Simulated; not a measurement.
**Point defect: Se on an As site in AlAs**

Method: DFT PBE, scalar-relativistic, plane waves, PAW. (420 eV cutoff, 2×2×2 k-mesh, shifted by half a step, Gaussian smearing of 0.01 eV, collinear spin in charge 0 alone)

Host crystal, relaxed:

```
CELL_PARAMETERS angstrom
0.00000 2.86396 2.86396
2.86396 0.00000 2.86396
2.86396 2.86396 0.00000
ATOMIC_POSITIONS crystal
Al 0.00000 0.00000 0.00000
As 0.75000 0.75000 0.75000
```

Supercell of 32 atoms, rows in host cell vectors: 1 -3 1; 1 1 -3; 1 1 1. Atoms relax at the host's cell from a start displaced at random by 0.05 Å near the defect, so other minima may exist. The cell is small, so energies carry finite-size errors of tenths of an eV. The host's Kohn–Sham gap is 1.50 eV. Atoms are taken from and returned to the elements' standard states. Charged cells are corrected for image charges with the computed static dielectric tensor (mean 11.6) and aligned with the host's potential at far atoms (alignment terms reach 0.07 eV; the program doubts the alignment in some charges, where it is up to 0.07 eV). No band-filling term is added, and the Fermi level counts from the host's valence band top.

Defect: Se on an As site set at (0.750, 0.750, 0.750) of the host cell. Before relaxation its nearest neighbours are 4 Al at 2.48 Å.

| charge | E_f at the valence band top (eV) | over the neutral state (eV) | moment (μB) | largest move (Å) | atoms near the site |
| --- | --- | --- | --- | --- | --- |
| +1 | -1.01 | -1.57 | 0.00 | 0.09 | 4 Al at 2.57 Å |
| 0 | 0.56 | 0.00 | 0.50 | 0.10 | 4 Al at 2.58 Å |
| -1 | 2.58 | 2.02 | 0.00 | 0.09 | 4 Al at 2.57 Å |

Among the charges computed the stable one is +1 at the valence band top and stays so across the gap. In charge 0, -1 the extra carrier would gain by moving to a band edge of the host, so it isn't bound in the gap. In charge 0 the cell has partly filled bands: a level of the defect may be part filled, the carrier may sit in the host's bands, or levels may cross between the k points, so transitions that involve it are doubtful. Fractional moments come from partly filled bands of the small cell.

Time and hardware: 7 of the runs behind this took 1.9 s to 3.5 min of wall time each (median 16 s), on 1 to 4 threads of Arm Neoverse V1 or Arm Neoverse V2 (where recorded). For example: PBE single point, 13 s on 4 threads; PBE relaxation (3 runs), 74 s to 3.5 min each on 4 threads. Launch command of the longest: `dft run input.yaml --threads 4 --pin off --max-ram 10240MiB --backend cpu --events-out ev --progress --plain --runs-dir out`. The times give a sense of scale, and aren't a controlled comparison. Some machines were shared with other jobs. The program was a development build.
